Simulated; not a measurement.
# SiS2

**What was measured.** A cell as deposited of tetragonal SiS2 (space group I-42d), temperature not stated, from the Crystallography Open Database (1965), has a, c = 5.420, 8.718 Å and 21.34 Å³/atom.

The computed numbers are results of PBE, scalar-relativistic (no spin polarisation) in a plane-wave PAW code at 420 eV, Γ-centred 8×8×8 mesh, 0.05 eV Gaussian smearing. The datasets are the program's generated set soft_2.

```
CELL_PARAMETERS angstrom
-2.82306 2.82306 4.36317
2.82306 -2.82306 4.36317
2.82306 2.82306 -4.36317
ATOMIC_POSITIONS crystal
Si 0.00000 0.00000 0.00000
Si 0.75000 0.25000 0.50000
S 0.37500 0.33893 0.46393
S 0.66107 0.12500 0.03607
S 0.87500 0.91107 0.53607
S 0.08893 0.62500 0.96393
```

The chain of runs began from a cell as deposited in COD, expanded in volume.

The cell above was scaled in volume, and shape and atoms were relaxed at each volume within its symmetry. Energies are counted from the cell above.

Cell and atoms are those of this level's equilibrium.

```csv
V (Å³/atom),ΔE (meV/atom),P from the stress (GPa)
22.255,3.11,1.10
22.718,0.79,0.54
23.182,0.00,0.03
23.646,0.59,-0.43
24.109,2.39,-0.82
```

Do the energies and the pressures agree? Compare −ΔE/ΔV between neighbouring points (1 meV/Å³ = 0.1602 GPa) with the mean of their pressures.

| interval (Å³/atom) | −ΔE/ΔV (GPa) | mean P (GPa) |
| --- | --- | --- |
| 22.25 to 22.72 | 0.8 | 0.8 |
| 22.72 to 23.18 | 0.3 | 0.3 |
| 23.18 to 23.65 | -0.2 | -0.2 |
| 23.65 to 24.11 | -0.6 | -0.6 |
They differ by 0.02 GPa at most.

What do the two routes give for V0, B0 and B0′?

A third-order Birch–Murnaghan fit of the energies: V0 = 23.21 Å³/atom, B0 = 23 GPa, B0′ = 4.8. A polynomial of P in ln V, with B = −dP/d ln V at P = 0: V0 = 23.21 Å³/atom, B0 = 24 GPa, B0′ = 5.0.

B0·V0 = 23.5 GPa × 23.21 Å³ = 3.40 eV/atom sets the scale: near the minimum ΔE ≈ ½ B0 V0 x², with x = V/V0 − 1, and a pressure of 0.23 GPa squeezes the volume by about 1 %. At the ends of the curve: x = −4.1 % predicts 2.9 meV/atom and the run gives 3.1; x = +3.9 % predicts 2.6 meV/atom and the run gives 2.4. The curve is steeper than the parabola on the compressed side and flatter on the expanded side: the bulk modulus rises with pressure.

**Against experiment.** PBE gives 5.646, 8.726 Å and 23.18 Å³/atom, +8.6 % in volume (+2.8 % in length) from the database's cell. The axes miss by +4.2 %, +0.1 %. The axes miss by different amounts; where weakly bound layers or chains set an axis, functionals without a dispersion term leave it too long. The database's entry may also be off.

Wall time of the runs with 6 atoms in the input, where recorded: PBE fixed-volume relaxation (4 runs), 19 to 27 s each; PBE single point, 44 s. They ran on 4 threads of Arm Neoverse V1. Launch command: `dft run input.yaml --threads 4 --pin off --max-ram 7168MiB --backend cpu --events-out ev --progress --plain --runs-dir out`. Each time covers all that its run computed. The hosts were shared, and the program was a development build.
